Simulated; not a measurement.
Geometry optimisation: input, command and trajectory.

```yaml
crystal:
  lattice:
    - [2.8340940918, 0.0, 0.0]
    - [0.0, 2.8340940918, 0.0]
    - [0.0, 0.0, 3.83445692]
  atoms:
    - { symbol: Nb, position: [0.0, 0.0, 0.0] }
    - { symbol: Rh, position: [0.5, 0.5, 0.5] }
basis:
  ecutwfc: 420
kpoints:
  mp_grid: { grid: [14, 14, 12] }
hamiltonian:
  xc: pbe
scf:
  occupations: { method: gaussian, width: 0.1 }
output:
  forces: true
  stress: true
  eigenvalues: true
relax:
  adjacent_minimum: "off"
  f_tol: 0.01
  max_steps: 30
  cell: { stress_tol: 0.1, fix: [volume] }
```

```bash
dft run input.yaml --threads 1 --pin off --max-ram 2560MiB --backend cpu --events-out ev --progress --plain --runs-dir out
```

All numbers below come from an electronic-structure code, DFT PBE, scalar-relativistic, plane waves, PAW.

The volume is held at 0.97 times that of the relaxed cell.

Of 4 frames 3 are shown, positions in Å and forces in eV/Å; the SCF threshold varies from step to step. Steps run on the plane waves of an earlier cell, with a Pulay correction in the pressure. The basis is chosen afresh for the last frame, the zero of the energies, and at times for earlier ones too; energy and pressure step there, also at an unchanged geometry.

```xyz
2
Lattice="2.8341 0.0000 0.0000 0.0000 2.8341 0.0000 0.0000 0.0000 3.8345" Properties=species:S:1:pos:R:3:forces:R:3 pbc="T T T" step=1 free_energy_over_end_meV_per_atom=0.05 pressure_GPa=7.15
Nb    0.0000    0.0000    0.0000    0.0000    0.0000    0.0000
Rh    1.4170    1.4170    1.9172    0.0000    0.0000    0.0000
2
Lattice="2.8298 0.0000 0.0000 0.0000 2.8298 0.0000 0.0000 0.0000 3.8460" Properties=species:S:1:pos:R:3:forces:R:3 pbc="T T T" step=2 free_energy_over_end_meV_per_atom=0.01 pressure_GPa=7.10
Nb    0.0000    0.0000    0.0000    0.0000    0.0000    0.0000
Rh    1.4149    1.4149    1.9230    0.0000    0.0000    0.0000
2
Lattice="2.8312 0.0000 0.0000 0.0000 2.8312 0.0000 0.0000 0.0000 3.8424" Properties=species:S:1:pos:R:3:forces:R:3 pbc="T T T" step=4 free_energy_over_end_meV_per_atom=0.00 pressure_GPa=7.11
Nb    0.0000    0.0000    0.0000    0.0000    0.0000    0.0000
Rh    1.4156    1.4156    1.9212    0.0000    0.0000    0.0000
```

The run took 36 s on 1 thread of Arm Neoverse V1 (shared host), peak memory 0.42 GiB.